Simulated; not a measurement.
Ca2AsI (started from an entry of an open crystallographic database), relaxed with r2SCAN: 7 runs in a plane-wave code, each a construction of maximally localised Wannier functions. It is trigonal, R-3m (No. 166); conventional cell a = 4.383 Å, c = 22.372 Å, 31.02 Å³ an atom. Ca is surrounded by 3 As at 2.91 Å and 3 I at 3.41 Å; As is surrounded by 6 Ca at 2.91 Å; I is surrounded by 6 Ca at 3.41 Å. No spin polarisation and no zero-point or thermal motion.

```
Ca As I
1.0
     2.19170    1.26538    7.45736
    -2.19170    1.26538    7.45736
     0.00000   -2.53075    7.45736
Ca As I
2 1 1
Direct
  0.23114 0.23114 0.23114
  0.76886 0.76886 0.76886
  0.50000 0.50000 0.50000
  0.00000 0.00000 0.00000
```

Windows count from the top of the filled bands; a dash means that no such window was set (without an outer window there is no disentanglement).

```csv
functional,SCF mesh,trial orbitals,functions,mesh,window (eV),frozen (eV),Ω total (Å²),Ω invariant (Å²),largest spread (Å²),least projectability,"interpolation miss of the model's filled bands (eV, to the nearest computed level)"
PBE,6×6×6,"I s, I p, As s, As p",8,4×4×4,–,–,16.71,13.98,2.55,0.85,0.073
PBE,6×6×6,"I s, I p, As s, As p",8,6×6×6,–,–,17.62,14.88,2.69,0.85,0.018
PBE,6×6×6,"I p, As p",6,4×4×4,–,–,16.43,16.26,3.35,0.85,0.069
r2SCAN,6×6×6,"I s, I p, As s, As p",8,4×4×4,–,–,16.12,13.39,2.43,0.86,0.055
r2SCAN,6×6×6,"I p, As p",6,4×4×4,–,–,15.86,15.72,3.20,0.86,0.052
HSE06,4×4×4,"I s, I p, As s, As p",8,4×4×4,–,–,16.09,13.33,2.43,0.87,–
HSE06,4×4×4,"I p, As p",6,4×4×4,–,–,15.84,15.70,3.20,0.87,–
```

A dash in the last column means that the miss wasn't evaluated.

For I s, I p, As s, As p with PBE the spread goes 16.71 Å² (4×4×4), 17.62 Å² (6×6×6): finite differences on a coarse mesh understate it.

Spin-orbit coupling is left out, which matters wherever the heavy atoms make up the band edges.

Cost: 7 timed runs behind this (inputs of 4 atoms) needed 4.9 s to 2.5 min of wall time each (median 9.6 s), on 4 threads of Arm Neoverse V2. Launch command: `dft run input.yaml --threads 4 --pin off --max-ram 3686MiB --backend cpu --events-out ev --progress --plain --runs-dir out`. The hosts were shared, and the program was a development build.
